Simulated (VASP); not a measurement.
A run of VASP 6.6.1:

Contents of INCAR:

```
PREC = Accurate
ENCUT = 520
EDIFF = 1E-6
ISMEAR = 0
SIGMA = 0.05
LREAL = False
LASPH = True
NELM = 100
ALGO = Normal
ISIF = 2
LWAVE = False
LCHARG = False
GGA = PS
NBANDS = 26
```

File KPOINTS:

```
regular mesh
0
Gamma
  9 9 4
```

The input POSCAR:

```
GaP
1.0
    3.8616000000      0.0000000000      0.0000000000
   -1.9308000000      3.3442436993      0.0000000000
    0.0000000000      0.0000000000      6.3183073272
Ga P
2 2
Direct
    0.6666666667      0.3333333333      0.5000601198
    0.3333333333      0.6666666667      0.0000601198
    0.6666666667      0.3333333333      0.8739398802
    0.3333333333      0.6666666667      0.3739398802
```

Potentials or basis: VASP PAW PBE potentials, release 64 (Ga_d, P).

Run with:

```console
$ cat potpaw_PBE.64/Ga_d/POTCAR potpaw_PBE.64/P/POTCAR > POTCAR
$ mpirun -np 1 vasp_std > vasp.out
```

Hardware: 1 thread of Intel(R) Xeon(R) 6975P-C (Granite Rapids), on a shared host.

**Question.** How long does it take, and how much memory?

**Answer.** It took 37 s on 1 thread of Intel(R) Xeon(R) 6975P-C (Granite Rapids), with other jobs on the host, peak memory 0.21 GiB. Counts: scf iterations 14, k points 36.
